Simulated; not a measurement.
Input, command and steps of a relaxation.

```yaml
crystal:
  lattice:
    - [4.217, 0.0, 0.0]
    - [-2.1085, 3.6520291278, 0.0]
    - [0.0, 0.0, 4.111]
  atoms:
    - { symbol: "Y", position: [0.0, 0.0, 0.0] }
    - { symbol: Ga, position: [0.3333333333, 0.6666666667, 0.5] }
    - { symbol: Ga, position: [0.6666666667, 0.3333333333, 0.5] }
basis:
  ecutwfc: 420
kpoints:
  mp_grid: { grid: [12, 12, 8] }
hamiltonian:
  xc: pbe
scf:
  occupations: { method: gaussian, width: 0.1 }
output:
  forces: true
  stress: true
  eigenvalues: true
relax:
  adjacent_minimum: "off"
  f_tol: 0.02
  max_steps: 70
  cell: { stress_tol: 0.1 }
```

```bash
dft run input.yaml --threads 2 --pin off --max-ram 5120MiB --backend cpu --events-out ev --progress --plain --runs-dir out
```

Computed with an electronic-structure code, DFT PBE, scalar-relativistic, plane waves, PAW.

Of 3 frames 3 are shown, positions in Å and forces in eV/Å; the SCF threshold varies from step to step. Steps run on the plane waves of an earlier cell, with a Pulay correction in the pressure. The basis is chosen afresh for the last frame, the zero of the energies, and can be on the way; energy and pressure step there, also at an unchanged geometry.

```xyz
3
Lattice="4.2170 0.0000 0.0000 -2.1085 3.6520 0.0000 0.0000 0.0000 4.1110" Properties=species:S:1:pos:R:3:forces:R:3 pbc="T T T" step=1 free_energy_over_end_meV_per_atom=0.02 pressure_GPa=0.08
Y     0.0000    0.0000    0.0000    0.0000    0.0000    0.0000
Ga    0.0000    2.4347    2.0555    0.0000    0.0000    0.0000
Ga    2.1085    1.2173    2.0555    0.0000    0.0000    0.0000
3
Lattice="4.2166 0.0000 0.0000 -2.1083 3.6517 0.0000 0.0000 0.0000 4.1213" Properties=species:S:1:pos:R:3:forces:R:3 pbc="T T T" step=2 free_energy_over_end_meV_per_atom=0.01 pressure_GPa=-0.04
Y     0.0000    0.0000    0.0000    0.0000    0.0000    0.0000
Ga    0.0000    2.4344    2.0606    0.0000    0.0000    0.0000
Ga    2.1083    1.2172    2.0606    0.0000    0.0000    0.0000
3
Lattice="4.2166 0.0000 0.0000 -2.1083 3.6517 0.0000 0.0000 0.0000 4.1213" Properties=species:S:1:pos:R:3:forces:R:3 pbc="T T T" step=3 free_energy_over_end_meV_per_atom=0.00 pressure_GPa=-0.04
Y     0.0000    0.0000    0.0000    0.0000    0.0000    0.0000
Ga    0.0000    2.4344    2.0606    0.0000    0.0000    0.0000
Ga    2.1083    1.2172    2.0606    0.0000    0.0000    0.0000
```

It took 13 s on 2 threads of Arm Neoverse V1 (shared host), peak memory 0.43 GiB.